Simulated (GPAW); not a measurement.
KFeF3:

```
CELL_PARAMETERS angstrom
4.11980 0.00000 0.00000
0.00000 4.11980 0.00000
0.00000 0.00000 4.11980
ATOMIC_POSITIONS crystal
Fe 0.00000 0.00000 0.00000
K 0.50000 0.50000 0.50000
F 0.00000 0.00000 0.50000
F 0.00000 0.50000 0.00000
F 0.50000 0.00000 0.00000
```

- Program: GPAW 26.7.0
- Task: relaxation of cell and atoms
- Functional: PBE
- Potentials or basis: GPAW PAW data sets (gpaw-data 1.2.1)
- Cutoff: 800 eV
- Basis: pw
- k mesh: 5 × 5 × 5
- Occupations: fermi-dirac, width 0.05 eV
- Spin: collinear spin, ferromagnetic start
- Starting moments: [3.0, 0.0, 0.0, 0.0, 0.0] μB

At the start: pressure 1.3 GPa; volume 13.98 Å³/atom.

Question: Where does the relaxation end?

Answer: Over 3 steps the energy falls by 2.9 meV/atom and the volume is 14.22 Å³/atom (+1.7 %); space group Pm-3m (No. 221, to 0.05 Å); moment 4.00 μB per cell.

Step by step:
| step | energy change (eV) | largest force (eV/Å) | pressure (GPa) | volume (Å³) |
| --- | --- | --- | --- | --- |
| 1 | 0.0000 | 0.0000 | 1.31 | 69.92 |
| 2 | -0.0014 | 0.0000 | 1.23 | 69.99 |
| 3 | -0.0146 | 0.0000 | 0.03 | 71.10 |

Final structure:
```
Fe K F
1.0
     4.14269    0.00000    0.00000
     0.00000    4.14269    0.00000
     0.00000    0.00000    4.14269
Fe K F
1 1 3
Cartesian
  0.0000 0.0000 0.0000
  2.0713 2.0713 2.0713
  0.0000 0.0000 2.0713
  0.0000 2.0713 0.0000
  2.0713 0.0000 0.0000
```

Caveat: each step starts from the last one's moments, so a moment once lost doesn't come back; the real-space grid changes only in steps as the cell moves; a cell with one magnetic atom can't hold antiferromagnetic order, which such compounds often take.

Cost: the PBE cell relaxation behind this (5 atoms in its input) took 2.4 min of wall time on one thread of Arm Neoverse V1. The host was shared with other jobs, which can slow a run.
